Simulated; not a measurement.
HgTe: energy less free atoms and pressure as volume scale varies

All results are calculated. Periodic Kohn-Sham DFT of a crystal at fixed atoms, scaled to volume_scale times the given cell; pressure positive in compression, energy less spherical unpolarised free atoms, largest_vzz the field gradient of largest size among the nuclei.

The cell before it is scaled or strained (space group Fm-3m, No. 225):
```
CELL_PARAMETERS angstrom
0.00000 2.92150 2.92150
2.92150 0.00000 2.92150
2.92150 2.92150 0.00000
ATOMIC_POSITIONS crystal
Hg 0.00000 0.00000 0.00000
Te 0.50000 0.50000 0.50000
```

Settings of every row: method all-electron LAPW; functional LDA; relativity scalar; k mesh 10x10x10; filling fermi-dirac; smearing width 0.08 eV; basis error target 1 meV/atom; nucleus gaussian.

Atom start moment: 0 on all atoms.

Limits: no spin-orbit coupling on heavy atoms.

```
row  volume scale  V (Å³/atom)  energy less free atoms (eV/atom)  pressure (GPa)
  1          0.94       23.439                           -2.3927          10.064
  2        0.9405       23.452                           -2.3935          10.003
  3          0.96       23.938                                 ?               ?
  4          0.98       24.437                           -2.4412           5.683
  5          0.99       24.686                           -2.4493           4.742
  6             1       24.935                            -2.456           3.854
  7          1.01       25.185                           -2.4613           3.018
  8          1.02       25.434                           -2.4654           2.231
  9          1.04       25.933                             -2.47           0.791
 10          1.06       26.432                           -2.4705          -0.487
```

Question: what energy less free atoms and pressure should row 3 give?

Worked fit of energy less free atoms. Take u = (V_r/V)^(2/3) − 1 with V_r = 24.935 Å³ an atom, which is twice the finite (Eulerian) strain; such expansions in the strain, on which the Birch-Murnaghan equation of state is built, carry the rest volume and the bulk modulus. The shown rows have u = 0.04211, 0.04172, 0.01354, 0.00671, 0, -0.00663, -0.01312, -0.02582, -0.03812. Least squares give energy less free atoms = −2.45597 + 0.8985 × u + 13.944 × u² + 9.6 × u³ eV/atom; a parabola predicts inner rows, each left out in turn, worse (root mean square 0.00014 against 3.7e-05 eV/atom). All shown rows lie on it to the printed digit. Its lowest point lies at u = -0.0334, or V = 26.24 Å³ an atom, and the curvature there gives the bulk modulus at fixed shape and fractions, B = (4/9)(1 + u)² E″(u)/V = 65.8 GPa. The withheld row has u = 0.02758, so the fit gives −2.45597 + 0.8985 × (0.02758) + 13.944 × (0.02758)² + 9.6 × (0.02758)³ = -2.4204 eV/atom.

The calculation gave -2.4204 eV/atom. The fit meets it to the printed digit.

Worked fit of pressure. Take u = (V_r/V)^(2/3) − 1 with V_r = 24.935 Å³ an atom, which is twice the finite (Eulerian) strain; such expansions in the strain, on which the Birch-Murnaghan equation of state is built, carry the rest volume and the bulk modulus. The shown rows have u = 0.04211, 0.04172, 0.01354, 0.00671, 0, -0.00663, -0.01312, -0.02582, -0.03812. Least squares give pressure = 3.8557 + 129.207 × u + 416.7 × u² + 407 × u³ GPa; a parabola predicts inner rows, each left out in turn, worse (root mean square 0.0062 against 0.0018 GPa). The rows lie off it by -0.002, 0.002, 0.000, 0.000, -0.002, 0.001, 0.000, 0.001, 0.000. The pressure vanishes at u = -0.0333, or V = 26.23 Å³ an atom, and there the bulk modulus at fixed shape and fractions is B = −V dP/dV = (2/3)(1 + u) dP/du = 66.3 GPa. The withheld row has u = 0.02758, so the fit gives 3.8557 + 129.207 × (0.02758) + 416.7 × (0.02758)² + 407 × (0.02758)³ = 7.745 GPa.

The calculation gave 7.744 GPa. The fit lies 0.001 GPa (0.0095 % of the column's range) above it, one unit of the last digit.

Run times: 10 timed runs behind this (inputs of 2 atoms) took 17 to 46 s of wall time each (median 21 s), on one thread of Arm Neoverse V1. Launch command: `dft run input.yaml --threads 1 --pin off --max-ram 3072MiB --backend cpu --events-out ev --progress --plain --runs-dir out`. The hosts were shared, and the program was a development build.
